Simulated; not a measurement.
TiPd (Pm-3m), a sublattice moved along a line

The calculation used DFT PBEsol, scalar-relativistic, plane waves, PAW. The runs took a 420 eV cutoff, a Γ-centred 16×16×16 mesh and Gaussian smearing (0.15 eV). No spin polarisation. Energies are free energies at this smearing, counted from the undisturbed cell; pressure is positive in compression.

The starting cell (as given, not relaxed at this level; it stands at -6.9 GPa, and it needn't be the usual structure):

```yaml
crystal:
  lattice:
    - [3.18000, 0.00000, 0.00000]
    - [0.00000, 3.18000, 0.00000]
    - [0.00000, 0.00000, 3.18000]
  atoms:
    - { symbol: Ti, position: [0.50000, 0.50000, 0.50000] }
    - { symbol: Pd, position: [0.00000, 0.00000, 0.00000] }
```

Every Ti atom is moved by x along the Cartesian unit vector (-0.577, -0.577, -0.577); the cell and all other atoms stay fixed. The cell is metallic on the mesh throughout.

```
  x (Å)  ΔE (meV/cell) force along x on the moved atoms (eV/Å)
-0.1000           14.0                                     0.28
-0.0500            3.5                                     0.14
 0.0000            0.0                                     0.00
 0.0125            0.2                                    -0.03
 0.0250            0.9                                    -0.07
 0.0375            2.0                                    -0.10
 0.0625            5.4                                    -0.17
 0.0750            7.8                                    -0.21
 0.0875           10.7                                    -0.25
```

By symmetry 0.1000 repeats -0.1000, -0.0750 repeats 0.0750, 0.0500 repeats -0.0500, -0.0250 repeats 0.0250 in energy, with the opposite slope along the path.

Run times: 9 of the runs behind this (PBEsol single point; inputs of 2 atoms) took 7.8 to 24 s of wall time each (median 24 s), on one thread of Arm Neoverse V1. Launch command: `dft run input.yaml --threads 1 --pin off --max-ram 2560MiB --backend cpu --events-out ev --progress --plain --runs-dir out`. The hosts were shared, so the times are rough. The program was a development build.
